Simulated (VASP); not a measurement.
# C in VASP: further runs

Runs on C. Level: PBEsol. Tasks: single point.

All numbers are computed with VASP 6.6.1; they aren't measurements. Logs are shortened: lines on timing, memory, paths and dates and some standing lists are left out, and cuts for length are marked.

## Step 1: The undisturbed slab

The cell holds a slab with vacuum, 2 atoms: a = 2.459 Å, b = 2.459 Å, c = 8.523 Å, α = 90.00°, β = 90.00°, γ = 120.00°.

The slab is cut from a database's or a generator's crystal, which needn't be the stable form of the element.

## Step 2: Single point, PBEsol (strained and moved within a subgroup)

File INCAR:

```
ALGO = Fast
EDIFF = 1E-6
ENCUT = 520
GGA = PS
ISIF = 2
ISMEAR = 0
LASPH = T
LCHARG = F
LREAL = F
LWAVE = F
NBANDS = 11
NELM = 100
PREC = Accurate
SIGMA = 0.1
```

File KPOINTS:

```
k-points
0
Gamma
  18 18 4
```

File POSCAR:

```
C
1.0
    2.4663632684      0.0000000000      0.0000000000
   -1.2331816342      2.1359332454      0.0000000000
    0.0000000000      0.0000000000      8.6870341943
C
2
Direct
    0.3333333300      0.6666666700     -0.0070391112
    0.6666666700      0.3333333300      0.0070391112
```

Potentials or basis: VASP PAW PBE potentials, release 64 (C).

Launch:

```sh
> cat potpaw_PBE.64/C/POTCAR > POTCAR
> mpirun -np 1 vasp_std > vasp.out
```

OUTCAR:

```text
EDIFF = 1E-6
   ENCUT = 520
   GGA = PS
   ISIF = 2
   ISMEAR = 0
   LASPH = T
   LREAL = F
   NELM = 100
   PREC = Accurate

 ion  position               nearest neighbor table
   1  0.333  0.667  0.993-   2 1.43   2 1.43   2 1.43
   2  0.667  0.333  0.007-   1 1.43   1 1.43   1 1.43

  LATTYP: Found a hexagonal cell.
 ALAT       =     2.4663632684
 C/A-ratio  =     3.5222038479

  Lattice vectors:

 A1 = (   2.4663632684,   0.0000000000,   0.0000000000)
 A2 = (  -1.2331816342,   2.1359332454,   0.0000000000)
 A3 = (   0.0000000000,   0.0000000000,   8.6870341943)

Analysis of symmetry for initial positions (statically):
=====================================================================
 Subroutine PRICEL returns:
 Original cell was already a primitive cell.

 Routine SETGRP: Setting up the symmetry group for a
 hexagonal supercell.

 Subroutine GETGRP returns: Found 12 space group operations
 (whereof 12 operations were pure point group operations)
 out of a pool of 24 trial point group operations.

The static configuration has the point symmetry D_3d.

Analysis of symmetry for dynamics (positions and initial velocities):
=====================================================================
 Subroutine PRICEL returns:
 Original cell was already a primitive cell.

 Routine SETGRP: Setting up the symmetry group for a
 hexagonal supercell.

 Subroutine GETGRP returns: Found 12 space group operations
 (whereof 12 operations were pure point group operations)
 out of a pool of 24 trial point group operations.

The dynamic configuration has the point symmetry D_3d.

 Subroutine INISYM returns: Found 12 space group operations
 (whereof 12 operations are pure point group operations),
 and found     1 'primitive' translations

----------------------------------------------------------------------------------------

                                     Primitive cell

  volume of cell :      45.7632

  direct lattice vectors                    reciprocal lattice vectors
     2.466363268  0.000000000  0.000000000     0.405455276  0.234089713  0.000000000
    -1.233181634  2.135933245  0.000000000     0.000000000  0.468179426  0.000000000
     0.000000000  0.000000000  8.687034194     0.000000000  0.000000000  0.115114086

  length of vectors
     2.466363268  2.466363268  8.687034194     0.468179426  0.468179426  0.115114086

  position of ions in fractional coordinates (direct lattice)
     0.333333330  0.666666670  0.992960889
     0.666666670  0.333333330  0.007039111

  ion indices of the primitive-cell ions
   primitive index   ion index
                 1           1
                 2           2

----------------------------------------------------------------------------------------

 KPOINTS: k-points

Automatic generation of k-mesh.
 Grid dimensions read from file:
 generate k-points for:   18   18    4

 Generating k-lattice:

  Cartesian coordinates                     Fractional coordinates (reciprocal lattice)
     0.022525293  0.013004984  0.000000000     0.055555556 -0.000000000  0.000000000
     0.000000000  0.026009968  0.000000000     0.000000000  0.055555556  0.000000000
     0.000000000  0.000000000  0.028778521     0.000000000  0.000000000  0.250000000

  Length of vectors
     0.026009968  0.026009968  0.028778521

  Shift w.r.t. Gamma in fractional coordinates (k-lattice)
     0.000000000  0.000000000  0.000000000

 Subroutine IBZKPT returns following result:
 ===========================================

 Found    138 irreducible k-points:

 Following reciprocal coordinates:
            Coordinates               Weight
  0.000000  0.000000  0.000000      1.000000
  0.055556 -0.000000  0.000000      6.000000
  0.111111 -0.000000  0.000000      6.000000
  0.166667 -0.000000  0.000000      6.000000
  0.222222  0.000000  0.000000      6.000000
  0.277778  0.000000  0.000000      6.000000
[... 16 lines left out ...]
  0.333333  0.111111  0.000000     12.000000
  0.388889  0.111111  0.000000     12.000000
 [... further k-points ...]
   k-points           NKPTS =    138   k-points in BZ     NKDIM =    138   number of bands    NBANDS=     11
   number of dos      NEDOS =    301   number of ions     NIONS =      2
   total plane-waves  NPLWV =  22680
   dimension x,y,z NGX =    18 NGY =   18 NGZ =   70
   dimension x,y,z NGXF=    36 NGYF=   36 NGZF=  140
   ions per type =               2
   NGX,Y,Z   is equivalent  to a cutoff of  12.13, 12.13, 13.40 a.u.
   NGXF,Y,Z  is equivalent  to a cutoff of  24.27, 24.27, 26.79 a.u.
 SYSTEM =  unknown system
   PREC   = accura    normal or accurate (medium, high low for compatibility)
   ISTART =      0    job   : 0-new  1-cont  2-samecut
   ICHARG =      2    charge: 1-file 2-atom 10-const
   ISPIN  =      1    spin polarized calculation?
   LNONCOLLINEAR =      F non collinear calculations
   LSORBIT =      F    spin-orbit coupling
   LASPH  =      T    aspherical Exc in radial PAW
   ENCUT  =  520.0 eV  38.22 Ry    6.18 a.u.   4.59  4.59 16.15*2*pi/ulx,y,z
   NELM   =    100;   NELMIN=  2; NELMDL= -5     # of ELM steps
   EDIFF  = 0.1E-05   stopping-criterion for ELM
   LREAL  =      F    real-space projection
   EDIFFG = 0.1E-04   stopping-criterion for IOM
   NSW    =      0    number of steps for IOM
   IBRION =     -1    ionic relax: 0-MD 1-quasi-New 2-CG
   NFREE  =      0    steps in history (QN), initial steepest desc. (CG)
   ISIF   =      2    stress and relaxation
   ISYM   =      2    0-nonsym 1-usesym 2-fastsym
   POTIM  = 0.5000    time-step for ionic-motion
   TEBEG  =    0.0;   TEEND  =   0.0 temperature during run
   PSTRESS=    0.0 pullay stress
   NELECT =       8.0000    total number of electrons
   NUPDOWN=      -1.0000    fix difference up-down
   EMIN   =  10.00;   EMAX   =-10.00  energy-range for DOS
   EFERMI =   0.00;   METHOD = LEGACY
   ISMEAR =     0;   SIGMA  =   0.10  broadening in eV -4-tet -1-fermi 0-gaus
   EFERMI_NEDOS =   21; number of points for ismear=-14 and -15
   IALGO  =     68    algorithm
   IMIX   =      4    mixing-type and parameters
     AMIX     =   0.40;   BMIX     =  1.00
     AMIX_MAG =   1.60;   BMIX_MAG =  1.00
  volume/ion in A,a.u.               =      22.88       154.41
  Fermi-wavevector in a.u.,A,eV,Ry     =   0.915376  1.729809 11.400496  0.837913
  Thomas-Fermi vector in A             =   2.040110
   LORBIT       =      0    0 simple, 1 ext, 2 COOP (PROOUT), +10 PAW based schemes
   GGA     = PS    functional components
   LHFCALC =     F    Hartree Fock is set to
   AEXX    =    0.0000 exact exchange contribution
   IVDW    =     0    specifies the selected vdW correction
   LEPSILON=     F    determine dielectric tensor
   LRPA    =     F    only Hartree local field effects (RPA)
 non-spin polarized calculation
 RMM-DIIS sequential band-by-band and
 Gauss-broadening in eV      SIGMA  =   0.10
  energy-cutoff  :      520.00
  volume of cell :       45.76
 maximum number of plane-waves:      1256
   NGX =  9   NGY =  9   NGZ = 33

 number of electron       7.9999999 magnetization

 Free energy of the ion-electron system (eV)
  ---------------------------------------------------
  ext. energy  EPLUGINS =         0.00000000
  ---------------------------------------------------
  free energy    TOTEN  =       -19.15494789 eV

  energy without entropy =      -19.15425136  energy(sigma->0) =      -19.15459962

 E-fermi :  -0.8995     XC(G=0):  -4.9005

 val. band max:       -0.8994643105   @ k =   0.3333   0.3333   0.2500
 cond. band min:      -0.8994188021   @ k =   0.3333   0.3333   0.0000
 fundamental gap:      0.0000455084
 Fermi energy:        -0.8994560235

 k-point     1 :       0.0000    0.0000    0.0000
  band No.  band energies     occupation
      1     -20.3091      2.00000
      2      -8.4788      2.00000
      3      -3.7441      2.00000
      4      -3.7441      2.00000
      5       2.2138      0.00000
      6       4.5612      0.00000
      7       5.8272      0.00000
      8       7.4091      0.00000
      9       7.4091      0.00000
     10      10.4315      0.00000
     11      11.5867      0.00000

 k-point     2 :       0.0556   -0.0000    0.0000
  band No.  band energies     occupation
      1     -20.2359      2.00000
      2      -8.3923      2.00000
      3      -4.0445      2.00000
      4      -3.9022      2.00000
      5       2.3110      0.00000
      6       4.6585      0.00000
      7       5.9092      0.00000
      8       7.4473      0.00000
      9       7.7218      0.00000
     10      10.2290      0.00000
     11      11.7172      0.00000

 k-point     3 :       0.1111   -0.0000    0.0000
  band No.  band energies     occupation
      1     -20.0168      2.00000
      2      -8.1343      2.00000
      3      -4.8682      2.00000
      4      -4.3214      2.00000
      5       2.6018      0.00000
      6       4.9494      0.00000
      7       6.1425      0.00000
      8       7.4898      0.00000
      9       8.6002      0.00000
     10       9.6462      0.00000
     11      12.1310      0.00000

 k-point     4 :       0.1667   -0.0000    0.0000
  band No.  band energies     occupation
      1     -19.6527      2.00000
      2      -7.7115      2.00000
      3      -6.0455      2.00000
      4      -4.8844      2.00000
      5       3.0817      0.00000
      6       5.4301      0.00000
      7       6.4434      0.00000
      8       7.4576      0.00000
      9       8.7994      0.00000
     10       9.9114      0.00000
     11      12.8156      0.00000
[... 239 lines left out ...]
 k-point    22 :       0.2778    0.1111    0.0000
  band No.  band energies     occupation
      1     -17.5052      2.00000
      2     -10.3011      2.00000
      3      -7.3836      2.00000
      4      -5.2388      2.00000
      5       3.5723      0.00000
      6       6.2458      0.00000
      7       8.0485      0.00000
      8       8.2746      0.00000
      9       9.8748      0.00000
     10      13.0786      0.00000
     11      14.0986      0.00000

 k-point    23 :       0.3333    0.1111    0.0000
  band No.  band energies     occupation
      1     -16.6018      2.00000
      2     -11.6819      2.00000
      3      -7.7538      2.00000
      4      -4.2906      2.00000
      5       2.2869      0.00000
      6       7.4480      0.00000
      7       7.9012      0.00000
      8       9.4027      0.00000
      9      11.0660      0.00000
     10      13.4455      0.00000
     11      13.8270      0.00000

 k-point    24 :       0.3889    0.1111    0.0000
  band No.  band energies     occupation
      1     -15.6037      2.00000
      2     -12.9808      2.00000
      3      -7.9783      2.00000
      4      -3.3953      2.00000
      5       1.1457      0.00000
      6       7.7795      0.00000
      7       8.8862      0.00000
      8      10.5671      0.00000
      9      12.2268      0.00000
     10      12.4243      0.00000
     11      13.2373      0.00000

 [... further k-points ...]

------------------------ aborting loop because EDIFF is reached ----------------------------------------

  FORCE on cell =-STRESS in cart. coord.  units (eV):
  Direction    XX          YY          ZZ          XY          YZ          ZX
  --------------------------------------------------------------------------------------
  -------------------------------------------------------------------------------------
  Total       -0.3254550     -0.3254550     -0.2625736      0.0000000      0.0000000     -0.0000000
  in kB      -11.3942375    -11.3942375     -9.1927486      0.0000000      0.0000000     -0.0000000
  external PRESSURE =     -10.6604079 kB  Pullay stress =       0.0000000 kB

 VOLUME and BASIS-vectors are now :
 -----------------------------------------------------------------------------
  energy-cutoff  :      520.00
  volume of cell :       45.76
      direct lattice vectors                 reciprocal lattice vectors
     2.466363268  0.000000000  0.000000000     0.405455276  0.234089713  0.000000000
    -1.233181634  2.135933245  0.000000000     0.000000000  0.468179426  0.000000000
     0.000000000  0.000000000  8.687034194     0.000000000  0.000000000  0.115114086

 POSITION                                       TOTAL-FORCE (eV/Angst)
 -----------------------------------------------------------------------------------
     -0.00000      1.42396      8.62589         0.000000      0.000000      2.075890
      1.23318      0.71198      0.06115        -0.000000     -0.000000     -2.075890
 -----------------------------------------------------------------------------------
    total drift:                                0.000000     -0.000000     -0.000000

  FREE ENERGIE OF THE ION-ELECTRON SYSTEM (eV)
  ---------------------------------------------------
  free  energy   TOTEN  =       -19.1549478886 eV

  energy  without entropy=      -19.1542513583  energy(sigma->0) =      -19.15459962
```

Run time: 85 s. Hardware: 1 thread of Intel Xeon Platinum 8488C (Sapphire Rapids), shared host; peak memory 0.18 GiB.

Results:

```
Free energy            : -19.1549 eV
Largest force          : 2.076 eV/Å
Band gap on the k mesh : none (metal or under the smearing width)
```

Forces in eV/Å, atoms in the order of the input:
```
C    0.000  0.000  2.076
C    0.000  0.000 -2.076
```

Caveat: the PAW data sets were made with another functional, which shifts forces and pressure a little.

## Step 3: Single point, PBEsol (strained and moved within a subgroup)

File INCAR:

```
SYSTEM = C
ALGO = Normal ; EDIFF = 1E-6
ENCUT = 520 ; GGA = PS
ISIF = 2 ; ISMEAR = 0
LASPH = .TRUE. ; LCHARG = .TRUE.
LELF = .TRUE. ; LREAL = .FALSE.
LVHAR = .TRUE. ; LWAVE = .FALSE.
NBANDS = 11 ; NELM = 100
PREC = Accurate ; SIGMA = 0.1
```

File KPOINTS:

```
k-points
0
G
  18 18 4
  0 0 0
```

File POSCAR:

```
C
1.0
    2.3239790841      0.0000000000      0.0000000000
   -1.1619895420      2.0126249247      0.0000000000
    0.0000000000      0.0000000000      8.8321945656
C
2
Direct
    0.3333333300      0.6666666700      0.0000000000
    0.6666666700      0.3333333300      0.0000000000
```

Potentials or basis: VASP PAW PBE potentials, release 64 (C).

Launch:

```sh
> cat potpaw_PBE.64/C/POTCAR > POTCAR
> mpirun -np 1 vasp_std > vasp.out
```

OUTCAR:

```text
SYSTEM = C
   EDIFF = 1E-6
   ENCUT = 520
   GGA = PS
   ISIF = 2
   ISMEAR = 0
   LASPH = .TRUE.
   LREAL = .FALSE.
   NELM = 100
   PREC = Accurate

 ion  position               nearest neighbor table
   1  0.333  0.667  0.000-   2 1.34   2 1.34   2 1.34
   2  0.667  0.333  0.000-   1 1.34   1 1.34   1 1.34

  LATTYP: Found a hexagonal cell.
 ALAT       =     2.3239790841
 C/A-ratio  =     3.8004621582

  Lattice vectors:

 A1 = (   2.3239790841,   0.0000000000,   0.0000000000)
 A2 = (  -1.1619895420,   2.0126249247,   0.0000000000)
 A3 = (   0.0000000000,   0.0000000000,   8.8321945656)

Analysis of symmetry for initial positions (statically):
=====================================================================
 Subroutine PRICEL returns:
 Original cell was already a primitive cell.

 Routine SETGRP: Setting up the symmetry group for a
 hexagonal supercell.

 Subroutine GETGRP returns: Found 24 space group operations
 (whereof 24 operations were pure point group operations)
 out of a pool of 24 trial point group operations.

The static configuration has the point symmetry D_6h.

[... 172 lines left out ...]
      2      -9.0827      2.00000
      3      -3.0410      2.00000
      4      -3.0410      2.00000
      5       2.4375      0.00000
      6       4.6033      0.00000
      7       6.0260      0.00000
      8       9.3695      0.00000
      9       9.3695      0.00000
     10      12.2696      0.00000
     11      13.6114      0.00000
[... 309 lines left out ...]
 k-point    24 :       0.3889    0.1111    0.0000
  band No.  band energies     occupation
      1     -15.8545      2.00000
      2     -13.1588      2.00000
      3      -7.9302      2.00000
      4      -3.1194      2.00000
      5       2.1738      0.00000
      6       9.8404      0.00000
      7      10.4170      0.00000
      8      11.6959      0.00000
      9      13.3203      0.00000
     10      13.6954      0.00000
     11      14.6575      0.00000

 [... further k-points ...]

------------------------ aborting loop because EDIFF is reached ----------------------------------------

  FORCE on cell =-STRESS in cart. coord.  units (eV):
  Direction    XX          YY          ZZ          XY          YZ          ZX
  --------------------------------------------------------------------------------------
  -------------------------------------------------------------------------------------
  Total        8.9823758      8.9823758     -0.0129976      0.0000000     -0.0000000      0.0000000
  in kB      348.3678866    348.3678866     -0.5040939      0.0000000     -0.0000000      0.0000000
  external PRESSURE =     232.0772264 kB  Pullay stress =       0.0000000 kB

 VOLUME and BASIS-vectors are now :
 -----------------------------------------------------------------------------
  energy-cutoff  :      520.00
  volume of cell :       41.31
      direct lattice vectors                 reciprocal lattice vectors
     2.323979084  0.000000000  0.000000000     0.430296472  0.248431784  0.000000000
    -1.161989542  2.012624925  0.000000000     0.000000000  0.496863567  0.000000000
     0.000000000  0.000000000  8.832194566     0.000000000  0.000000000  0.113222143

 POSITION                                       TOTAL-FORCE (eV/Angst)
 -----------------------------------------------------------------------------------
     -0.00000      1.34175      0.00000         0.000000      0.000000     -0.000000
      1.16199      0.67087      0.00000        -0.000000     -0.000000      0.000000
 -----------------------------------------------------------------------------------
    total drift:                                0.000000     -0.000000     -0.000000

  FREE ENERGIE OF THE ION-ELECTRON SYSTEM (eV)
  ---------------------------------------------------
  free  energy   TOTEN  =       -18.7878076390 eV

  energy  without entropy=      -18.7871111087  energy(sigma->0) =      -18.78745937
```

OSZICAR:

```text
N       E                     dE             d eps       ncg     rms          rms(c)
DAV:   1     0.278820091014E+02    0.27882E+02   -0.38634E+03  2442   0.592E+02
DAV:   2    -0.188321876663E+02   -0.46714E+02   -0.44367E+02  3156   0.138E+02
DAV:   3    -0.208710909631E+02   -0.20389E+01   -0.20319E+01  3094   0.287E+01
DAV:   4    -0.208875174499E+02   -0.16426E-01   -0.16423E-01  3182   0.319E+00
DAV:   5    -0.208876589664E+02   -0.14152E-03   -0.14151E-03  3209   0.257E-01    0.794E+00
DAV:   6    -0.193709176158E+02    0.15167E+01   -0.12166E+00  2738   0.658E+00    0.462E+00
DAV:   7    -0.188005128331E+02    0.57040E+00   -0.15975E+00  2748   0.749E+00    0.130E+00
DAV:   8    -0.187896895208E+02    0.10823E-01   -0.37188E-02  2815   0.127E+00    0.293E-01
DAV:   9    -0.187886972238E+02    0.99230E-03   -0.67572E-04  2961   0.172E-01    0.212E-01
DAV:  10    -0.187855665954E+02    0.31306E-02   -0.10248E-02  2648   0.413E-01    0.207E-01
DAV:  11    -0.187863424077E+02   -0.77581E-03   -0.41324E-04  2689   0.121E-01    0.544E-02
DAV:  12    -0.187876550654E+02   -0.13127E-02   -0.44052E-04  2614   0.119E-01    0.484E-02
DAV:  13    -0.187877233920E+02   -0.68327E-04   -0.62749E-06  2769   0.174E-02    0.172E-02
DAV:  14    -0.187878059093E+02   -0.82517E-04   -0.26534E-06  2523   0.702E-03    0.391E-03
DAV:  15    -0.187878074373E+02   -0.15280E-05   -0.16368E-07  2818   0.253E-03    0.233E-03
DAV:  16    -0.187878076390E+02   -0.20166E-06   -0.38151E-08  2564   0.119E-03
   1 F= -.18787808E+02 E0= -.18787459E+02  d E =-.696530E-03
```

stdout:

```text
POSCAR found type information on POSCAR C
 POSCAR found :  1 types and       2 ions
 scaLAPACK will be used
 -----------------------------------------------------------------------------
|                                                                             |
|                                                                             |
|     You enforced a specific xc type in the INCAR file but a different       |
|     I HOPE YOU KNOW WHAT YOU ARE DOING!                                     |
|                                                                             |
 -----------------------------------------------------------------------------

 LDA part: xc-table for (Slater+PW92), standard interpolation
 POSCAR, INCAR and KPOINTS ok, starting setup
 FFT: planning ... GRIDC
 FFT: planning ... GRID_SOFT
 FFT: planning ... GRID
 WAVECAR not read
 entering main loop
```

Run time: 66 s. Hardware: 1 thread of Intel Xeon Platinum 8488C (Sapphire Rapids), shared host; peak memory 0.17 GiB.

What came out:

```yaml
Free_energy: -18.7878 eV
Band_gap_on_the_k_mesh: none (metal or under the smearing width)
```

Caveat: the PAW data sets were made with another functional, which shifts forces and pressure a little.

(Continued in part 2 of 2.)
